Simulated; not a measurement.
HfTc: levels with and without spin–orbit coupling

```
CELL_PARAMETERS angstrom
3.27000 0.00000 0.00000
0.00000 3.27000 0.00000
0.00000 0.00000 3.27000
ATOMIC_POSITIONS crystal
Hf 0.00000 0.00000 0.00000
Tc 0.50000 0.50000 0.50000
```

Atoms are numbered in the order listed.

The conventional cell has a = 3.270 Å, b = 3.270 Å, c = 3.270 Å, α = 90.00°, β = 90.00°, γ = 90.00°. Hf (atom 1) has 8 Tc at 2.83 Å as nearest neighbours. Around Tc (atom 2) lie 8 Hf at 2.83 Å.

The cell is COD entry 1523439, as deposited and not checked against the literature; nothing was relaxed.

Spin polarisation is left out, and whether a magnetic state lies lower isn't shown here.

All numbers are computed: DFT, PBE, all-electron LAPW, scalar-relativistic; DFT, PBE, all-electron LAPW, Dirac equation with spin-orbit coupling.

The runs use a Γ-centred 13×13×13 k mesh, Fermi–Dirac smearing of 0.05 eV, basis error target 0.5 meV/atom, no spin polarisation.

Levels between -4 and 3 eV, each run counted from its own valence-band top where it has a gap, else its Fermi level. Scalar levels are listed once for both spins; with the coupling every spinor state is counted. Levels near the edges of the range can cross them.

(1) At Γ (0.000, 0.000, 0.000) the scalar-relativistic levels are -3.81 (×2), -0.21 (×3). What are they with spin–orbit coupling?

(2) At R (0.500, 0.500, 0.500) the scalar-relativistic levels are -1.75 (×3), -0.80 (×3), 1.84 (×2). What are they with spin–orbit coupling?

(3) At X (0.000, 0.500, 0.000) the scalar-relativistic levels are -3.28, -2.90, -1.92, -0.33 (×2), -0.04, 0.70, 2.34 (×2), 2.74. What are they with spin–orbit coupling?

Answers

(1) -3.82 (×4), -0.28 (×4), -0.08 (×2).

(2) -2.13 (×2), -1.61 (×4), -0.86 (×2), -0.76 (×4), 1.83 (×4).

(3) -3.27 (×2), -2.92 (×2), -1.93 (×2), -0.46 (×2), -0.23 (×2), -0.04 (×2), 0.70 (×2), 2.20 (×2), 2.47 (×2), 2.74 (×2).

Run times: of two timed runs behind this (inputs of 2 atoms), the shorter took 79 s of wall time and the longer 10 min, on one thread of AMD EPYC 7R43 (Zen 3) or Arm Neoverse V1. Launch command: `dft run input.yaml --threads 1 --pin off --max-ram 2048MiB --backend cpu --events-out ev --progress --plain --runs-dir out`. The hosts were shared, and the program was a development build.
